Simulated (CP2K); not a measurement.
Runs of CP2K 2026.2 on Pb. It takes space group Fm-3m (No. 225, cubic). The conventional cell has a = 4.950 Å, b = 4.950 Å, c = 4.950 Å, α = 90.00°, β = 90.00°, γ = 90.00°. Pb (site symmetry m-3m) is surrounded by 12 Pb at 3.50 Å. 

```tsv
task	level	potentials or basis	cell	smearing	k points reduced by the point group	NGRIDS	potentials	points a segment of the path (NPOINTS)	bands added on the path	gap on the mesh (eV)	pressure (GPa)	relaxed volume (Å³/atom)
band structure	BLYP	GTH_POTENTIALS Pb GTH-BLYP-q4; TZVP-MOLOPT-PBE-GTH basis	as given	fermi-dirac 0.05 eV	yes	4	Pb GTH-BLYP-q4 of GTH_POTENTIALS	6	6	none	3.4	-
single point	PBE	POTENTIAL_UZH Pb GTH-PBE-q4; TZVP-MOLOPT-PBE-GTH basis	as given	gaussian 0.026 eV	yes	4	Pb GTH-PBE-q4 of POTENTIAL_UZH	-	-	none	3.3	-
relaxation of cell and atoms	BLYP	GTH_POTENTIALS Pb GTH-BLYP-q4; TZVP-MOLOPT-PBE-GTH basis	relaxed	fermi-dirac 0.05 eV	-	5	Pb GTH-BLYP-q4 of GTH_POTENTIALS	-	-	none	0.0	(a)
single point	PBE	POTENTIAL_UZH Pb GTH-PBE-q4; TZVP-MOLOPT-PBE-GTH basis	as given	gaussian 0.012 eV	yes	4	Pb GTH-PBE-q4 of POTENTIAL_UZH	-	-	none	3.3	-
relaxation of cell and atoms	revPBE	POTENTIAL_UZH Pb GTH-PBE-q4; TZVP-MOLOPT-PBE-GTH basis	relaxed	fermi-dirac 0.05 eV	-	5	Pb GTH-PBE-q4 of POTENTIAL_UZH	-	-	none	0.0	32.48
```

Alike in all rows: no spin polarisation; k mesh 9 × 9 × 9.

Task: Estimate the missing entries.

Result: (a) 33.06.

Caveats: the basis of atomic orbitals isn't converged, which shifts pressures, moduli and gaps; the potentials were made for another functional, which shifts forces and pressure (some runs); the run breaks the cell's symmetry a little (some runs); spin-orbit coupling is left out, which moves the levels of the heavy elements (some runs).

A k mesh can miss the band edges, and the runs leave out spin-orbit coupling on Pb.

A gap of «none» marks a metal or a gap under the smearing width.

Wall times: BLYP band structure, 8.2 s; PBE single point (2 runs), 9.2 s each; BLYP cell relaxation, 42 s; revPBE cell relaxation, 43 s. They ran on one thread of Arm Neoverse V2. Launch command of the longest: `OMP_NUM_THREADS=1 cp2k.psmp -i pb_vcrelax.inp -o pb_vcrelax.out`. This isn't a like-for-like benchmark. The hosts were shared with other jobs, which can slow a run.
